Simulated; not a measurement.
Runs of the program on ScGa3. Symmetry: Pm-3m, No. 221, cubic system. The conventional cell has a = 4.095 Å, b = 4.095 Å, c = 4.095 Å, α = 90.00°, β = 90.00°, γ = 90.00°. Ga (site symmetry 4/mmm) has 8 Ga at 2.90 Å and 4 Sc at 2.90 Å as nearest neighbours. Sc (site symmetry m-3m) has 12 Ga at 2.90 Å as nearest neighbours.

```tsv
task	cell	smearing	points for each segment of the path	gap on the mesh (eV)	pressure (GPa)
single point	as given	gaussian 0.011 eV	-	none	1.2
single point	as given	gaussian 0.024 eV	-	none	1.2
relaxation of cell and atoms	relaxed	fermi-dirac 0.05 eV	-	none	0.0
single point	as given	gaussian 0.023 eV	-	none	1.2
single point	as given	gaussian 0.025 eV	-	none	1.2
single point	as given	gaussian 0.026 eV	-	none	1.3
band structure	as given	fermi-dirac 0.05 eV	14	none	(a)
single point	as given	gaussian 0.021 eV	-	none	1.2
```

Alike in all rows: level PBE; potentials or basis built-in PAW; no spin polarisation; k mesh 7 × 7 × 7; cutoff (eV) 420.

Task: Estimate the missing entries.

Result: (a) 1.4.

Caveats: the plane-wave basis is chosen anew once the cell has moved, so the energies of steps on either side of that aren't comparable (some runs).

A k mesh can miss the band edges, and the runs leave out spin-orbit coupling on Ga.

A gap of «none» marks a metal or a gap under the smearing width.

Wall time of the runs with 4 atoms in the input: PBE single point (6 runs), 1.1 s each; PBE band structure, 3.1 s; PBE cell relaxation, 5.6 s. They ran on 2 threads of Arm Neoverse V2. The times give a sense of scale, and aren't a controlled comparison. The hosts were shared, and the program was a development build.
